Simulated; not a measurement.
# MoTe2 (P6_3/mmc): seeking the equilibrium cell

Where does the pressure of MoTe2 (P6_3/mmc) vanish?

Method: DFT PBE, scalar-relativistic, plane waves, PAW.

The runs add the D3(BJ) dispersion term to the functional named.

**Measured values to compare with.**

Refinement of the X-ray pair distribution function of a ground, Te-flux-grown powder at 300 K gives a = 3.5186 Å and c = 13.9631 Å [11]. The smallest, indirect gap was measured in three ways on crystals grown by chemical vapour transport: 0.83 ± 0.05 eV from the threshold voltages of ionic-liquid-gated flakes at 270 K, 0.88 ± 0.05 eV from the extrapolated optical absorption edge at room temperature, and 0.96 ± 0.02 eV from tunnelling band onsets at 77 K [3]. The errors stand for band tails, the unknown energy of the phonon involved and sample-to-sample scatter, respectively [3]. Cooling widens the gap, which may explain part of the higher tunnelling value. Ellipsometry on exfoliated multilayers places the A exciton at 1.062 eV [10]; this is a bound state, so it lies below the direct quasiparticle gap. At 1550 nm the refractive index is about 4.84 in-plane and 3.3 out-of-plane [10], the latter being harder to determine by this technique. Photoemission from bulk-like flakes at 30–40 K gives a valence-band splitting at K of 252 meV, larger than in the monolayer and bilayer [8]. The splitting contains both spin-orbit and interlayer coupling, so a scalar-relativistic calculation is no match for it. The hole mass fitted at K along Γ–K is 1.56 m₀, about 2.5 times the value calculated in the same paper [8]; it depends on the fit range and should be used with caution.

Room-temperature Raman spectra of commercial crystals show E₂g² at 26.9, E₁g at 119.6 (edge plane only), A₁g at 173.3 and E₂g¹ at 234.0 cm⁻¹ with 632.8 nm excitation [1]. With 488 nm excitation, A₁g is at 174.47 cm⁻¹ and the high-frequency in-plane mode, there labelled E₂g², at 235.80 cm⁻¹ [2]; the two sets thus differ by 1–2 cm⁻¹. Bands at 143.3, 183.4, 201.7 and 207.4 cm⁻¹ are assigned to second-order processes at M [1] and are not zone-centre frequencies. The silent bulk modes B₂g (40.3 cm⁻¹), E₂u (117.2 cm⁻¹) and B₁u (168.9 cm⁻¹) are derived from a force-constant fit to N-layer Raman data [4]. The infrared-active E₁u mode appears at 235 cm⁻¹ in absorption spectra taken under pressure [5]. Resistivity indicates metallization at 15 GPa [6]. Muon spin rotation finds a local field that saturates at 200 mT at low temperature, read as long-range magnetic order below about 40 K [11]. A later study concludes that the host has no intrinsic magnetic order and that the signal comes from a magnetic muonium state [7]; on that reading the field does not describe the undisturbed crystal. In a few-layer film on sapphire with Te:Mo = 1.91, the Mo 3d₅/₂ and 3d₃/₂ binding energies are 227.8 and 230.9 eV, and those of Te 3d₅/₂ and 3d₃/₂ are 572.4 and 582.8 eV [9]. The separation of the two 3d₅/₂ levels, 344.7 eV [9], does not depend on the energy reference and is the safer quantity to compare.

Sources

[1] "Polarization analysis of first- and second-order Raman scattering from MoTe$_2$ single crystal" (2016, arXiv:1612.06218)
[2] "MBE growth of 2H-MoTe2 and 1T'-MoTe2 on 3D substrates" (2017, arXiv:1705.00651)
[3] "Surface transport and band gap structure of exfoliated 2H-MoTe$_2$ crystals" (2014, arXiv:1407.1219)
[4] "Unified description of the optical phonon modes in $N$-layer MoTe$_2$" (2015, arXiv:1509.02823)
[5] "Broadband infrared study of pressure-tunable Fano resonance and metallization transition in 2H-MoTe2" (2022, doi:10.1038/s41598-022-22089-0)
[6] "Superconductivity in Weyl Semimetal Candidate MoTe2" (2015, arXiv:1508.03502)
[7] "Hydrogen-impurity induced unconventional magnetism in semiconducting molybdenum ditelluride" (2022, arXiv:2206.03051)
[8] "Direct Measurement of the Electronic Structure and band gap nature of atomic-layer-thick 2H-MoTe2" (2020, arXiv:2001.05894)
[9] "Structural and Electrical Properties of MoTe$_2$ and MoSe$_2$ Grown by Molecular Beam Epitaxy" (2016, arXiv:1603.02656)
[10] "Optical Constants of Several Multilayer Transition Metal Dichalcogenides Measured by Spectroscopic Ellipsometry in the 300–1700 nm Range: High Index, Anisotropy, and Hyperbolicity" (2022, doi:10.1021/acsphotonics.2c00433)
[11] "Magnetism in Semiconducting Molybdenum Dichalcogenides" (2017, arXiv:1711.05392)

The values used for the comparison:

“MBE growth of 2H-MoTe2 and 1T'-MoTe2 on 3D substrates”, 2017, arxiv:1705.00651 quotes, for a bulk crystal of MoTe2: lattice constant a 3.52085 Å.

The runs below are set against these values where they give the same quantity.

## Step 1: The structure to begin with

Symmetry: P6_3/mmc, No. 194, hexagonal system. The conventional cell has a = 3.518 Å, b = 3.518 Å, c = 13.974 Å, α = 90.00°, β = 90.00°, γ = 120.00°. Te (site symmetry 3m) has 3 Mo at 2.72 Å as nearest neighbours. Mo (site symmetry -6m2) has 6 Te at 2.72 Å as nearest neighbours.

Structure file:

```
Te Mo
1.0
     3.51820    0.00000    0.00000
    -1.75910    3.04685    0.00000
     0.00000    0.00000   13.97360
Te Mo
4 2
Direct
  0.33333 0.66667 0.62100
  0.66667 0.33333 0.12100
  0.33333 0.66667 0.87900
  0.66667 0.33333 0.37900
  0.33333 0.66667 0.25000
  0.66667 0.33333 0.75000
```

Starting moments: Mo 2.00 μB.

## Step 2: First run, at the start cell

Input file input.yaml:

```yaml
crystal:
  lattice:
    - [3.5182, 0.0, 0.0]
    - [-1.7591, 3.0468505756, 0.0]
    - [0.0, 0.0, 13.9736]
  atoms:
    - { symbol: Te, position: [0.3333333333, 0.6666666667, 0.621] }
    - { symbol: Te, position: [0.6666666667, 0.3333333333, 0.121] }
    - { symbol: Te, position: [0.3333333333, 0.6666666667, 0.879] }
    - { symbol: Te, position: [0.6666666667, 0.3333333333, 0.379] }
    - { symbol: Mo, position: [0.3333333333, 0.6666666667, 0.25], spin: 2.0 }
    - { symbol: Mo, position: [0.6666666667, 0.3333333333, 0.75], spin: 2.0 }
basis:
  ecutwfc: 420
  ecutrho_ratio: 4
kpoints:
  mp_grid: { grid: [10, 10, 2] }
hamiltonian:
  xc: pbe
  dispersion: d3bj
scf:
  occupations: { method: gaussian, width: 0.05 }
output:
  forces: true
  stress: true
  eigenvalues: true
  populations: true
magnetization:
  spin_polarized: true
relax:
  f_tol: 0.01
  max_steps: 60
  cell: { stress_tol: 0.04 }
```

Started as:

```sh
dft run input.yaml --threads 4 --pin off --max-ram 10240MiB --backend cpu --events-out ev --progress --plain --runs-dir out
```

What it wrote:

```text
Warning: RAYON_NUM_THREADS=4 ignored (pool sized by the plan → 4); use --threads N
Engine: dft, x86_64-unknown-linux-gnu
Pseudopotentials: kind: paw
Pseudopotential: Te, paw, valence charge 16, recommended cutoff 420 eV (normal), Te.paw
Pseudopotential: Mo, paw, valence charge 14, recommended cutoff 420 eV (normal), Mo.paw
Functional definition: PBE
  parameter kappa = 0.804
  parameter beta = 0.06672455060314922
  exchange = pbe_x(kappa = kappa, mu = beta*pi^2/3)
  correlation = pbe_c(beta = beta)
Crystal: 6 atoms, lattice volume = 149.789 Å³
Basis set: ecut = 420 eV, 2909 PW (Γ), exchange–correlation on 48×48×192 points (8 copies of the dense FFT grid, shifted against one another)
Bands: 58, of which v1, the nominal top of the filled ones, is band 46 counted from 1 (45 counted from 0)
Symmetry: 24 space group operations
Space group: P63/mmc (ITA 194), of the structure as read, at distance tolerance 5.3e-5 Å
Magnetic group: BNS 194.263 (UNI 1493), of the structure as read, at distance tolerance 5.3e-5 Å
k-points: 28 of 200
Non-local potential: Te, projectors of the file, l = 0: 2, l = 1: 2, l = 2: 2, l = 3: 2
Non-local potential: Mo, projectors of the file, l = 0: 3, l = 1: 2, l = 2: 2, l = 3: 1
PAW form: soft (Blöchl's): semilocal exchange-correlation on the pseudo side does not see the compensation charge
PAW one-centre angular grid: Te, 590 points (default); XC on 64 Gauss nodes
PAW one-centre angular grid: Mo, 590 points (default); XC on 64 Gauss nodes
Initial density: superposition of atomic densities (chi_scale 0.1, normalization cell)
Starting moments: Σ|m| = 4 μB on 2 of 6 sites
Initial wavefunctions: pseudopotential atomic-orbital guess
Functional: x = pbe(κ = 0.804, μ = 0.2195149727645171), c = pbe(β = 0.06672455060314922)
SCF iter   1: F=—  HF=-37836.173664 eV  |F-HF|=—  |Δ(HF+E_count)|=         —  Δρ=3.64e-2 (↑3.64e-2 ↓1.97e-2)  dr2=3.48e0  dr2_m=5.78e-1  M=0.516 μB ∫|m|=2.610 μB  β_m=0.30  ethr=3.10e-3  ⟨swp⟩=7.5  Hψ=12779  notcnv=0  defer=6
Mixer restart at iter 1: flushing history
preconditioner: auto → Kerker (q_TF=auto, 2.515 Å⁻¹)  [metal: Δε(μ)=0.008 eV  Ē_g=8.413 eV  σ=0.050 eV  W_gap=0.09  n_scr=52 (ndim 8)  ℏωp=18.2 eV  f_vac=0.007  D(μ)=3.15/eV (n_scr^D=8)]
spin=Collinear: Kerker preconditioning applied to the charge; magnetization (m = ρ↑ − ρ↓) channel mixes plain (no charge-response kernel on spin).
SCF iter   2: F=—  HF=-37835.976038 eV  |F-HF|=—  |Δ(HF+E_count)|=   1.98e-1  Δρ=2.72e-2 (↑2.72e-2 ↓1.60e-2)  dr2=1.95e0  dr2_m=3.77e-1  M=0.299 μB ∫|m|=2.292 μB  β_m=0.65  ethr=3.10e-3  ⟨swp⟩=2.0  Hψ=4169  notcnv=0  defer=143
SCF iter   3: F=—  HF=-37836.504682 eV  |F-HF|=—  |Δ(HF+E_count)|=   5.29e-1  Δρ=8.16e-3 (↑4.54e-3 ↓8.16e-3)  dr2=4.86e-1  dr2_m=4.02e-2  M=0.000 μB ∫|m|=1.089 μB  β_m=0.82  ethr=2.12e-3  ⟨swp⟩=2.5  Hψ=4894  notcnv=0  defer=246
SCF iter   4: F=—  HF=-37836.579412 eV  |F-HF|=—  |Δ(HF+E_count)|=   7.47e-2  Δρ=3.78e-3 (↑3.78e-3 ↓2.06e-3)  dr2=7.57e-2  dr2_m=5.45e-3  M=0.000 μB ∫|m|=0.370 μB  β_m=0.91  ethr=5.29e-4  ⟨swp⟩=2.8  Hψ=4642  notcnv=0  defer=239
SCF iter   5: F=—  HF=-37836.612795 eV  |F-HF|=—  |Δ(HF+E_count)|=         —  Δρ=1.15e-3 (↑1.15e-3 ↓9.63e-4)  dr2=9.82e-3  dr2_m=3.43e-4  M=0.000 μB ∫|m|=0.031 μB  β_m=0.91  ethr=8.23e-5  ⟨swp⟩=2.0  Hψ=5301  notcnv=0  defer=258
SCF iter   6: F=—  HF=-37836.614536 eV  |F-HF|=—  |Δ(HF+E_count)|=   1.74e-3  Δρ=5.37e-4 (↑5.37e-4 ↓3.75e-4)  dr2=1.68e-3  dr2_m=1.02e-4  M=0.000 μB ∫|m|=0.023 μB  β_m=0.96  ethr=1.07e-5  ⟨swp⟩=2.0  Hψ=4127  notcnv=0  defer=258
SCF iter   7: F=—  HF=-37836.614916 eV  |F-HF|=—  |Δ(HF+E_count)|=   3.79e-4  Δρ=2.24e-4 (↑2.24e-4 ↓1.48e-4)  dr2=3.80e-4  dr2_m=1.68e-5  M=0.000 μB ∫|m|=0.006 μB  β_m=0.91  ethr=1.83e-6  ⟨swp⟩=2.0  Hψ=4151  notcnv=0  defer=258
SCF iter   8: F=—  HF=-37836.614966 eV  |F-HF|=—  |Δ(HF+E_count)|=   5.01e-5  Δρ=1.73e-4 (↑1.73e-4 ↓7.38e-5)  dr2=1.26e-4  dr2_m=1.58e-5  M=0.000 μB ∫|m|=0.007 μB  β_m=0.95  ethr=4.14e-7  ⟨swp⟩=2.2  Hψ=4753  notcnv=0  defer=258
SCF iter   9: F=—  HF=-37836.614999 eV  |F-HF|=—  |Δ(HF+E_count)|=   3.28e-5  Δρ=6.85e-5 (↑6.85e-5 ↓2.64e-5)  dr2=2.01e-5  dr2_m=1.08e-6  M=0.000 μB ∫|m|=0.001 μB  β_m=0.92  ethr=1.37e-7  ⟨swp⟩=2.0  Hψ=4176  notcnv=0  defer=258
SCF iter  10: F=—  HF=-37836.615001 eV  |F-HF|=—  |Δ(HF+E_count)|=   2.89e-6  Δρ=2.14e-5 (↑4.64e-6 ↓2.14e-5)  dr2=1.56e-6  dr2_m=1.65e-7  M=0.000 μB ∫|m|=0.001 μB  β_m=0.95  ethr=2.19e-8  ⟨swp⟩=2.0  Hψ=4228  notcnv=0  defer=258
SCF iter  11: F=—  HF=-37836.615002 eV  |F-HF|=—  |Δ(HF+E_count)|=   2.95e-7  Δρ=3.14e-6 (↑3.14e-6 ↓1.85e-6)  dr2=2.66e-8  dr2_m=5.26e-9  M=0.000 μB ∫|m|=0.000 μB  β_m=0.97  ethr=1.69e-9  ⟨swp⟩=2.0  Hψ=4150  notcnv=0  defer=258
SCF iter  12: F=—  HF=-37836.615002 eV  |F-HF|=—  |Δ(HF+E_count)|=   2.09e-8  Δρ=5.87e-7 (↑5.87e-7 ↓5.51e-7)  dr2=2.43e-9  dr2_m=4.91e-11  M=0.000 μB ∫|m|=0.000 μB  β_m=0.99  ethr=2.89e-11  ⟨swp⟩=2.1  Hψ=4400  notcnv=0  defer=258
SCF iter  13: F=-37836.615002 eV  HF=-37836.615002 eV  |F-HF|=3.81e-9  |Δ(HF+E_count)|=   2.23e-9  Δρ=4.60e-7 (↑4.60e-7 ↓4.36e-7)  dr2=4.31e-9  dr2_m=9.20e-13  M=0.000 μB ∫|m|=0.000 μB  ethr=2.64e-12  ⟨swp⟩=9.2  Hψ=12576  notcnv=0
WARN: the starting moments were not kept: the SCF closed with an absolute magnetisation of 2.6e-6 μB, where they sum to 4 μB in size (2 sites). That is at most 0.1 of that sum. Measured as dr2_m measures the in/out step, that magnetisation stands 3.4e-13 eV from none, at or under the dr2_threshold of 1.0e-7 eV: it is no larger than a step whose dr2_m would equal this threshold. The system may hold no moment; this SCF shows only that its start led to no more than that. To try another start: raise the starting moments (crystal.atoms[].spin, magnetization.per_species, magnetization.initial_magnetization, or on a non-collinear deck that types none of these the spinor_matrix: blocks that start its atoms; where the total moment is fixed, keep their sum and leave initial_magnetization as it is; typed ones take the place of any that the run laid by itself, positive ones on a crystal's lanthanoids without a Hubbard term where scf.initial_density.shell_occupations: [] is typed) or, if the notice of its spin-set hold's release reads "site moments contracting" or "site moments show no strong build", lengthen the hold (scf.mixing.spin_hold: { on: { confirm: 4 } }). Each may lead to a state that holds a moment. A second SCF, from the converged charge density, with the starting moments and any scf.initial_density.shell_occupations laid on it anew, would have followed, and was not run: the deck does not ask for one (magnetization.retry_lost_moments is false, the default). To let it run, set magnetization.retry_lost_moments: true and run the deck again, where that key's refused combinations let it; where memory then withholds it, that run's warning says so.
SCF 1 converged in 13 iterations: F = -37836.615002 eV  dr2 = 4.31e-9
relax step   1: F+E_penalty+E_count = -37836.61500173 eV  Δ(F+E_penalty+E_count) = +0.000e0 eV  max|allowed force component| = 1.661e-1 eV/Å  Δτ_max = 0.0000 Å  P = -0.528 GPa  Ω = 149.789 Å³  (13 SCF iters, dr2 threshold 1.00e-7 eV, accepted)
[... 20 lines left out ...]
relax step   2: F+E_penalty+E_count = -37836.41172168 eV  Δ(F+E_penalty+E_count) = +2.033e-1 eV  max|allowed force component| = 8.407e-1 eV/Å  Δτ_max = 0.1717 Å  P = +1.336 GPa  Ω = 134.952 Å³  energy of the carried Pulay correction = +3.063e-3 eV  (10 SCF iters, dr2 threshold 6.00e-7 eV, rejected (line search))
[... 20 lines left out ...]
relax step   3: F+E_penalty+E_count = -37836.63630428 eV  Δ(F+E_penalty+E_count) = -2.130e-2 eV  max|allowed force component| = 3.055e-3 eV/Å  Δτ_max = 0.0367 Å  P = -0.339 GPa  Ω = 146.480 Å³  energy of the carried Pulay correction = +6.566e-4 eV  (13 SCF iters, accepted)
[... 15 lines left out ...]
relax step   4: F+E_penalty+E_count = -37836.63888154 eV  Δ(F+E_penalty+E_count) = -2.577e-3 eV  max|allowed force component| = 2.274e-2 eV/Å  Δτ_max = 0.0158 Å  P = -0.058 GPa  Ω = 144.990 Å³  energy of the carried Pulay correction = +9.568e-4 eV  (8 SCF iters, dr2 threshold 6.00e-7 eV, accepted)
[... 13 lines left out ...]
relax step   5: F+E_penalty+E_count = -37836.63895097 eV  Δ(F+E_penalty+E_count) = -6.942e-5 eV  max|allowed force component| = 4.835e-3 eV/Å  Δτ_max = 0.0015 Å  P = -0.016 GPa  Ω = 145.057 Å³  energy of the carried Pulay correction = +9.434e-4 eV  (7 SCF iters, dr2 threshold 6.20e-8 eV, accepted)
[... 12 lines left out ...]
relax step   6: F+E_penalty+E_count = -37836.63799315 eV  Δ(F+E_penalty+E_count) = +9.578e-4 eV  max|allowed force component| = 4.792e-3 eV/Å  Δτ_max = 0.0000 Å  P = -0.015 GPa  Ω = 145.057 Å³  stress off target by 3.75e-2 GPa  SCF on the basis re-selected at this cell (its energy is not comparable with the rows above)  (7 SCF iters)
basis re-selected at this cell: Δ(F+E_penalty+E_count) = +9.578e-4 eV, ΔP = +0.001 GPa vs the last step (what re-selecting the basis moved, of the pressure what is left beyond the Pulay correction that the steps carried, after the strain that the cell walked since its last selection, with what the two solves' SCF thresholds leave and, on support functions, any second-order correction that the steps lacked; it is no measure of the basis error at this ecutwfc). This SCF's stress stands 3.75e-2 GPa from its target on what of the cell is left free (relax.cell.stress_tol is 4.00e-2 GPa) and its largest allowed force component is 4.79e-3 eV/Å (relax.f_tol is 1.00e-2 eV/Å): within both
SCF converged after 7 iterations
Magnetization: 0.0000 μB (46.0000 up, 46.0000 down)
Absolute magnetization: 0.0000 μB (∫|ρ↑−ρ↓|, with the PAW one-centre terms)
Spin contamination: 0.0000 ħ² per cell (⟨S²⟩ above its minimum at these occupations)
Per-site moments (μB) at R_I (Å): [(4.5597540350129557e-10, 1.1204850326848117), (4.559754578472581e-10, 1.1204850326848113), (4.559754478560316e-10, 1.1204850326848108), (4.559753816558559e-10, 1.1204850326848113), (-1.3048410254394808e-9, 1.1204850326848113), (-1.3048410519759214e-9, 1.1204850326848108)]
Free energy (F): -37836.637993 eV
Harris-Foulkes:  -37836.637993 eV  (|F-HF|=1.46e-11)
Internal energy: -37836.637993 eV  (E = F + TS)
E sigma→0 (E₀):  -37836.637993 eV
Fermi energy:    13.386753 eV
--- Per-component energies (eV) ---
  E_band       = -1093.340136
  E_kinetic    = 1610.821856
  E_local      = -6940.183075  (includes V_loc(G=0)·N_el)
  E_nonlocal   = -952.615318
  E_hartree    = 3938.617401
  E_xc         = -866.721642
  E_vxc        = -878.258225  (∫ρ·V_xc dr)
  E_paw        = -25053.934850  (= ΣΔE_a)
  E_vpaw       = -1810.339466  (= ΣTr[D̂ρ^β])
  E_aug_tail   = -0.000574  (compensation charges beyond the density's cutoff)
  E_ewald      = -9569.297131
  E_disp       = -3.324660  (pairwise vdW)
  E_smearing   = -0.000000  (= −TS)
  E_closure    = -0.000000  (closes the sum)
  Σ components = -37836.637993   (vs F -37836.637993, Δ=0.00e0)
--- Forces (eV/Å), atoms counted from 1 ---
  atom   1  Te    -0.00000000     0.00000000     0.00479182
  atom   2  Te    -0.00000000    -0.00000000     0.00479182
  atom   3  Te    -0.00000000     0.00000000    -0.00479182
  atom   4  Te    -0.00000000    -0.00000000    -0.00479182
  atom   5  Mo     0.00000000     0.00000000     0.00000000
  atom   6  Mo     0.00000000    -0.00000000     0.00000000
  max |Σ_I F_I| component: 6.94e-18 eV/Å
--- Stress (GPa, compression-positive) ---
       -0.003290       0.000000       0.000000
        0.000000      -0.003290       0.000000
        0.000000       0.000000      -0.037514
  P = ⅓ Tr σ = -0.0147 GPa (-0.147 kbar)
--- Band table (eV; the first three rows and the last of 56) ---
  k-point 0 ↑: bands = ["-47.7544", "-47.7544", "-23.6845", "-23.6845", "-23.6838", "-23.6838", "-23.6736", "-23.6736", "-23.6732", "-23.6732", "-23.6212", "-23.6212", "-23.6184", "-23.6184", "-23.6109", "-23.6109", "-23.6083", "-23.6083", "-23.6015", "-23.5996", "-23.5933", "-23.5913", "-21.9279", "-21.9279", "-21.7643", "-21.7643", "-21.7643", "-21.7643", "-0.1260", "0.3192", "0.6687", "1.3458", "6.9767", "8.5423", "9.7100", "11.2732", "11.2732", "11.2947", "11.2947", "11.9088", "12.0420", "12.0420", "12.0907", "12.0907", "12.9121", "13.0923", "15.9655", "15.9655", "16.1485", "16.1485", "16.1566", "16.1566", "16.4999", "16.4999", "18.9333", "19.3611", "20.4316", "20.6386"]
[... 3 lines left out ...]
--- Relaxed structure (5 steps of the walk, 4 accepted, 1 SCFs on fresh bases) ---
  F+E_penalty+E_count = -37836.63799315 eV   max|allowed force component| = 4.792e-3 eV/Å   (the final SCF, on the basis selected at the relaxed cell)
  cell:  # Å, volume = 145.0567 Å³
    - [3.496434095108027, -1.7011388019571998e-34, 0.0]
    - [-1.7482170475540135, 3.028000749021607, 0.0]
    - [0.0, 0.0, 13.701134668662323]
  atoms:
    - { symbol: Te, position: [0.3333333333333333, 0.6666666666666666, 0.6173445262559808] }
    - { symbol: Te, position: [0.6666666666666666, 0.3333333333333333, 0.11734452625598084] }
    - { symbol: Te, position: [0.3333333333333333, 0.6666666666666666, 0.8826554737440191] }
    - { symbol: Te, position: [0.6666666666666666, 0.3333333333333333, 0.3826554737440191] }
    - { symbol: Mo, position: [0.3333333333333333, 0.6666666666666666, 0.24999999999999997] }
    - { symbol: Mo, position: [0.6666666666666666, 0.3333333333333333, 0.75] }
--- Löwdin populations: 6 sites ---
  site symbol       q [e]    m [muB]
     0     Te     15.8669     0.0000
     1     Te     15.8669     0.0000
     2     Te     15.8669     0.0000
     3     Te     15.8669     0.0000
     4     Mo     14.0667    -0.0000
     5     Mo     14.0667    -0.0000
  spilling = 0.004336 (of n_electrons = 92.000000)
```

It took 88 s on 4 threads of Intel Xeon at 2.70GHz, shared host; peak memory 0.8 GiB.

How the relaxation went:

| step | energy from step 1 (meV/atom) | largest force component (eV/Å) | pressure (GPa) | volume (Å³/atom) |
| --- | --- | --- | --- | --- |
| 1 | 0.0 | 0.166 | -0.53 | 24.965 |
| 2 | 33.9 | 0.841 | 1.34 | 22.492 |
| 3 | -3.6 | 0.003 | -0.34 | 24.413 |
| 4 | -4.0 | 0.023 | -0.06 | 24.165 |
| 5 | -4.0 | 0.005 | -0.02 | 24.176 |
| 6 | -3.8 | 0.005 | -0.01 | 24.176 |

Step 1 is the start. Step 2 was tried and not accepted. Step 6 repeats the geometry before it on a plane-wave basis chosen anew for the final cell, which shifts the energy by +0.2 meV/atom.

Result: volume 24.176 Å³/atom, pressure -0.01 GPa, gap on the mesh 0.60 eV, no moment left.

## Step 3: What came out

| quantity | value |
| --- | --- |
| volume | 24.176 Å³/atom |
| pressure | -0.01 GPa |
| conventional cell | a = 3.496 Å, b = 3.496 Å, c = 13.701 Å, α = 90.00°, β = 90.00°, γ = 120.00° |
| gap on the mesh | 0.60 eV |

In words: The volume went from 24.96 to 24.18 Å³/atom (-3.2 %), where 0.01 GPa is left. Measured lattice constant a of MoTe2: 3.52085 Å (quoted in “MBE growth of 2H-MoTe2 and 1T'-MoTe2 on 3D substrates”, 2017, arxiv:1705.00651). This calculation gives 3.496 Å (-0.7 %). The calculation has no thermal expansion or zero-point motion. A run loses the moments it was seeded with; other starts can end magnetic.

These are semilocal Kohn-Sham gaps, which aren't the measured quantity. Such gaps usually fall short of the measured ones; spin-orbit coupling, left out here, narrows gaps with Te, so the two errors partly cancel.
